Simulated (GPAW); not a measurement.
CuI (Marshite):

```
I Cu
1.0
     0.00000    3.03150    3.03150
     3.03150    0.00000    3.03150
     3.03150    3.03150    0.00000
I Cu
1 1
Direct
  0.00000 0.00000 0.00000
  0.75000 0.75000 0.75000
```

```yaml
Program: GPAW 26.7.0
Task: relaxation of cell and atoms
Functional: PBEsol
Dispersion: D3(BJ)
Potentials_or_basis: PAW data sets generated in the run's folder for this functional
Cutoff: 600 eV
Basis: pw
k_mesh: 8 × 8 × 8
Occupations: fermi-dirac, width 0.05 eV
Spin: no spin polarisation
```

At the start: pressure -3.7 GPa; volume 27.86 Å³/atom.

Q: Where does the relaxation end?

A: Over 4 steps the energy falls by 27.9 meV/atom and the volume is 25.64 Å³/atom (-8.0 %); space group F-43m (No. 216, to 0.05 Å).

Step by step:
```
step  energy change (eV)  largest force (eV/Å)  pressure (GPa)  volume (Å³)
   1              0.0000                0.0000           -3.74        55.72
   2             -0.0165                0.0000           -3.24        54.95
   3             -0.0545                0.0000            0.61        50.67
   4             -0.0557                0.0000           -0.07        51.28
```

Final structure:
```
CELL_PARAMETERS angstrom
0.00000 2.94869 2.94869
2.94869 0.00000 2.94869
2.94869 2.94869 0.00000
ATOMIC_POSITIONS crystal
I 0.00000 0.00000 0.00000
Cu 0.75000 0.75000 0.75000
```

Caveat: with this Cu data set, volumes or pressures lay over 1.5 % or 2 GPa off other programs in two to four cells of ten; the real-space grid changes only in steps as the cell moves.

Timing: the PBEsol+D3(BJ) cell relaxation behind this (2 atoms in its input) took 60 s (wall time) on one thread of Intel Xeon Platinum 8375C (Ice Lake). The host was shared, so the time is rough.
